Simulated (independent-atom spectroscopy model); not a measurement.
**Electron backscattering and penetration of InGaSe₂**

Material: InGaSe₂, density 5.341 g/cm³ (from a DFT-relaxed cell). Monte Carlo simulation with 6000 electron tracks, free-atom Dirac elastic cross sections and the Joy-Luo stopping power; no straggling, secondaries or channelling.

Beam tilt 0° from the normal.

| beam (keV) | backscatter coefficient | mean exit energy / beam energy | depth holding 99 % of tracks (nm) | median deposition depth (nm) | radius holding 90 % of exits (nm) |
| --- | --- | --- | --- | --- | --- |
| 5 | 0.34 | 0.70 | 200 | 60 | 100 |
| 10 | 0.34 | 0.70 | 580 | 180 | 320 |
| 20 | 0.35 | 0.72 | 1800 | 540 | 950 |

Run: 1.2 s of CPU time on 1 thread of Intel(R) Xeon(R) Processor @ 2.60GHz (shared host), peak memory 0.87 GiB.
